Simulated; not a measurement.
Input and command of a calculation (plane waves; scalar-relativistic PAW potentials unless the input names others):

```yaml
crystal:
  lattice:
    - [-1.6555662321, 1.6555662321, 1.6555662321]
    - [1.6555662321, -1.6555662321, 1.6555662321]
    - [1.6555662321, 1.6555662321, -1.6555662321]
  atoms:
    - { symbol: Nb, position: [0.0, 0.0, 0.0] }
basis:
  ecutwfc: 420
kpoints:
  mp_grid: { grid: [18, 18, 18] }
hamiltonian:
  xc: pbe
scf:
  occupations: { method: gaussian, width: 0.1 }
  max_iter: 100
output:
  forces: true
  eigenvalues: true
  stress: true
total_charge: 10
```

```bash
dft run input.yaml --threads 1 --pin off --max-ram 2560MiB --backend cpu --events-out ev --progress --plain --runs-dir out
```

Abridged log:
```
Basis set: ecut = 420 eV, 369 PW (Γ), exchange–correlation on 40×40×40 points (8 copies of the dense FFT grid, shifted against one another)
Bands: 6, of which v1, the nominal top of the filled ones, is band 2 counted from 1 (1 counted from 0)
Symmetry: 48 space group operations
k-points: 195 of 5832
SCF iter   1: F=—  HF=-4518.432443 eV  |F-HF|=—  |Δ(HF+E_count)|=         —  Δρ=3.37e-1  dr2=1.29e1  ethr=1.77e-3  ⟨swp⟩=5.6  Hψ=12443  notcnv=0
SCF iter   2: F=—  HF=-4516.095294 eV  |F-HF|=—  |Δ(HF+E_count)|=    2.34e0  Δρ=1.45e-1  dr2=2.61e0  ethr=1.77e-3  ⟨swp⟩=3.3  Hψ=4908  notcnv=0
SCF iter   3: F=—  HF=-4515.539202 eV  |F-HF|=—  |Δ(HF+E_count)|=   5.56e-1  Δρ=1.85e-2  dr2=1.88e-2  ethr=1.77e-3  ⟨swp⟩=3.3  Hψ=3578  notcnv=0
SCF iter   4: F=—  HF=-4515.543697 eV  |F-HF|=—  |Δ(HF+E_count)|=   4.49e-3  Δρ=7.57e-3  dr2=4.01e-3  ethr=6.27e-4  ⟨swp⟩=3.0  Hψ=2137  notcnv=0
SCF iter   5: F=—  HF=-4515.542036 eV  |F-HF|=—  |Δ(HF+E_count)|=   1.66e-3  Δρ=1.57e-3  dr2=1.76e-4  ethr=1.34e-4  ⟨swp⟩=1.1  Hψ=1186  notcnv=0
SCF iter   6: F=—  HF=-4515.541962 eV  |F-HF|=—  |Δ(HF+E_count)|=   7.43e-5  Δρ=1.92e-4  dr2=3.00e-6  ethr=5.87e-6  ⟨swp⟩=1.3  Hψ=1234  notcnv=0
SCF iter   7: F=—  HF=-4515.541963 eV  |F-HF|=—  |Δ(HF+E_count)|=   1.16e-6  Δρ=9.34e-6  dr2=3.53e-9  ethr=3.33e-9  ⟨swp⟩=6.3  Hψ=9370  notcnv=0
SCF iter   8: F=-4515.541963 eV  HF=-4515.541963 eV  |F-HF|=9.00e-11  |Δ(HF+E_count)|=  9.54e-10  Δρ=2.64e-6  dr2=2.58e-10  ethr=1.18e-10  ⟨swp⟩=2.0  Hψ=3120  notcnv=0
SCF 1 converged in 8 iterations: F = -4515.541963 eV  dr2 = 2.58e-10
SCF converged after 8 iterations
Free energy (F): -4515.541963 eV
Harris-Foulkes:  -4515.541963 eV  (|F-HF|=9.00e-11)
Internal energy: -4515.459620 eV  (E = F + TS)
E sigma→0 (E₀):  -4515.500791 eV
Entropy (-TS):   -0.082343 eV (-82.343 meV/atom)
Fermi energy:    -36.399580 eV
--- Forces (eV/Å), atoms counted from 1 ---
  atom   1  Nb     0.00000000     0.00000000     0.00000000
--- Stress (GPa, compression-positive) ---
     -195.501017       0.000000       0.000000
        0.000000    -195.501017       0.000000
        0.000000       0.000000    -195.501017
  P = ⅓ Tr σ = -195.5010 GPa (-1955.010 kbar)
```

What should be changed?

The fault is a net charge on a solid that should be neutral, 10 electrons a cell too few, offset by a uniform background, so that energy and pressure hang on that convention (total_charge: not typed → 10, the first being the value of the sound run). Setting it back cures it. The run converged all the same, with a total energy on another zero, pressure -195.50 GPa (with the neutralising background of the charged cell), largest force 0.000 eV/Å, no gap on the mesh, so convergence alone doesn't show that an input is right. A reference run on usual settings, whose relaxation ended at this geometry, converged, and the end of its own relaxation has pressure 0.00 GPa, largest force 0.000 eV/Å, no gap on the mesh.

Time: 1.3 s on 1 thread of Intel(R) Xeon(R) 6975P-C (Granite Rapids), on a shared host, peak memory 0.35 GiB.